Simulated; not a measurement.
## InAg3: what symmetry allows forces and stress to be

```yaml
crystal:
  lattice:
    - [4.05250, 0.00000, 0.00000]
    - [0.00000, 3.92818, 0.00000]
    - [0.00000, 0.00000, 4.05250]
  atoms:
    - { symbol: In, position: [0.00000, 0.00049, 0.00000] }
    - { symbol: Ag, position: [0.00000, 0.45058, 0.50000] }
    - { symbol: Ag, position: [0.50000, 0.09835, 0.50000] }
    - { symbol: Ag, position: [0.50000, 0.45058, 0.00000] }
```

The calculation used an electronic-structure code, DFT PBE, scalar-relativistic, plane waves, PAW.

Settings: cutoff 420 eV, Γ-centred mesh 10×10×10 on the computed 4-atom cell, Gaussian smearing of 0.10 eV; no spin polarisation.

This distorted cell has space group P4mm, with 8 operations.

**Question.** Without a calculation: in which directions can each atom feel a force?

**Answer.** A force must be left unchanged by every operation that keeps its atom in place, so it lies in the space that those operations leave fixed. Atoms that the group maps onto each other feel forces of one size.
```tsv
atom	site symmetry	operations at the site	equivalent to atom	allowed force (Cartesian)
In1	4mm	8	1	along (0.00, 1.00, 0.00)
Ag2	2mm.	4	2	along (0.00, 1.00, 0.00)
Ag3	4mm	8	3	along (0.00, 1.00, 0.00)
Ag4	2mm.	4	2	along (0.00, 1.00, 0.00)
```

That leaves 3 independent force components of 12, tied by 1 condition that the forces sum to zero, so 2 remain. A relaxation in this cell that keeps the symmetry moves the atoms in these directions alone.

**Question.** And the stress tensor?

**Answer.** It must be invariant under the point group, which leaves 2 independent components: yz, xz, xy vanish; xx = zz.

**Question.** Do the computed values obey this?

**Answer.** Yes. Forces (eV/Å):
```
In1  0.000 -2.051  0.000
Ag2  0.000  3.870  0.000
Ag3  0.000 -5.689  0.000
Ag4  0.000  3.870  0.000
```

Stress (GPa, compression positive, xx yy zz yz xz xy): 38.77 32.12 38.77 0.00 0.00 0.00. The program imposes the same operations on density, forces and stress, so this confirms the analysis and is no independent test of the calculation.

The PBE single point behind this (4 atoms in its input) needed 44 s of wall time on one thread (processor not recorded). Launch command: `dft run input.yaml --threads 1 --pin off --max-ram 1331MiB --backend cpu --events-out ev --progress --plain --runs-dir out`. The program was a development build.
